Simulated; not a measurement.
The system is ReSe2.

```
Re Se
1.0
     6.60650    0.00000    0.00000
    -3.25054    5.88107    0.00000
    -1.73319   -1.20207    6.38798
Re Se
4 8
Direct
  0.25260 0.69730 0.50570
  0.74740 0.30270 0.49430
  0.69620 0.69800 0.50630
  0.30380 0.30200 0.49370
  0.01070 0.87790 0.29110
  0.98930 0.12210 0.70890
  0.01700 0.63800 0.77800
  0.98300 0.36200 0.22200
  0.51250 0.64000 0.77720
  0.48750 0.36000 0.22280
  0.51070 0.87790 0.29110
  0.48930 0.12210 0.70890
```

```yaml
Program: an electronic-structure code
Task: relaxation of cell and atoms
Functional: BLYP
Dispersion: D3(BJ)
Potentials_or_basis: built-in PAW
Cutoff: "420 eV (not typed: the program's choice for these potentials)"
k_mesh: 5 × 5 × 4
Occupations: fermi-dirac, width 0.05 eV
Spin: no spin polarisation
```

At the start: volume 20.68 Å³/atom.

**Question.** How do energy, volume and symmetry change on relaxing?

**Answer.** It ends after 15 steps and the volume is 19.93 Å³/atom (-3.6 %); space group P-1 (No. 2, to 0.05 Å).

The path:
```
step  energy change (eV)  largest force (eV/Å)  volume (Å³)
   1              0.0000                3.4999       248.19
   2             -1.2353                0.9599       249.83
   3             -1.3371                0.3970       238.11
   4             -1.3929                0.1768       244.98
   5             -1.4225                0.1499       243.14
   6             -1.4339                0.0750       242.31
   7             -1.4459                0.0617       241.65
   8             -1.4736                0.1468       240.31
   9             -1.4853                0.2190       238.48
  10             -1.4962                0.2207       238.85
  11             -1.5013                0.0137       239.14
  12             -1.5014                0.0039       239.14
  13             -1.5057                0.0045       239.14
  14             -1.5059                0.0043       239.17
  15             -1.5059                0.0043       239.17
```

Final structure:
```
Re Se
1.0
     6.69587   -0.06294    0.03874
    -3.35055    5.93709   -0.73291
    -1.70773   -1.96606    6.27794
Re Se
4 8
Direct
  0.25536 0.68867 0.51205
  0.74464 0.31133 0.48795
  0.69946 0.71127 0.50380
  0.30054 0.28873 0.49620
  0.98758 0.80688 0.29116
  0.01242 0.19312 0.70884
  0.05424 0.73104 0.77986
  0.94576 0.26896 0.22014
  0.56458 0.69990 0.81513
  0.43542 0.30010 0.18487
  0.46402 0.82434 0.26140
  0.53598 0.17566 0.73860
```

Caveat: the plane-wave basis is chosen anew once the cell has moved, so the energies of steps on either side of that aren't comparable; the PAW data sets come from PBE, with cores solved anew for the run's functional, which leaves a small shift of forces and pressure.

Run time: the BLYP+D3(BJ) cell relaxation behind this (12 atoms in its input) took 8.3 min (wall time) on 4 threads of Intel Xeon at 2.5 GHz (Skylake/Cascade Lake), with a peak memory of 1.5 GiB. Launch command: `dft run input.yaml --threads 4 --pin off --max-ram 11264MiB --backend cpu --events-out ev --progress --plain --runs-dir out`. The host was shared with other jobs. The program was a development build.
